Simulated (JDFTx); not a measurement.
HgS under changes of volume

One of the cells (25.047 Å³/atom); the others are scaled copies at fixed shape and fractional positions:

```
Hg S
1.0
     0.00000    2.92585    2.92585
     2.92585    0.00000    2.92585
     2.92585    2.92585    0.00000
Hg S
1 1
Cartesian
  0.0000 0.0000 0.0000
  4.3888 4.3888 4.3888
```

Measurements of this composition are mostly on another form, of space group No. 152.

```yaml
Program: JDFTx 1.7.0 (patched build)
Functional: PBEsol
Potentials_or_basis: PseudoDojo-SR-PBEsol-0.4.1-standard
Cutoff: 898 eV
Density_cutoff: 7184 eV
k_mesh: 8 × 8 × 8
Occupations: fermi-dirac, width 0.05 eV
Spin: no spin polarisation
```

| volume (Å³/atom) | energy over the lowest point (meV/atom) | pressure (GPa) |
| --- | --- | --- |
| 23.544 | 27.03 | 5.3 |
| 24.045 | 13.24 | 3.6 |
| 24.546 | 4.49 | 2.0 |
| 25.047 | 0.25 | 0.7 |
| 25.548 | 0.00 | -0.5 |
| 26.049 | 3.31 | -1.6 |
| 26.550 | ? | ? |

Problem. What does the run at 26.550 Å³/atom give?

Solution. Energy over the lowest point 9.79 meV/atom; pressure -2.6 GPa.

Worked out: A Birch-Murnaghan fit of order 3 (a polynomial in V^(-2/3)) to the other rows has its minimum at 25.33 Å³/atom with B0 = V·E''(V) = 60 GPa and B' = 4.9. It gives 9.79 meV/atom at 26.550 Å³/atom, against the run's 9.79, and -dE/dV = -2.5 GPa, against -2.6.

Energies are extrapolated to zero smearing.

Cost: 7 timed runs behind this (PBEsol equation of state; inputs of 2 atoms) took 77 s to 2.3 min of wall time each (median 2.3 min), on one thread of Arm Neoverse V1. Launch command: `jdftx -c 1 -i HgS.in -o HgS.out`. The hosts were shared with other jobs.
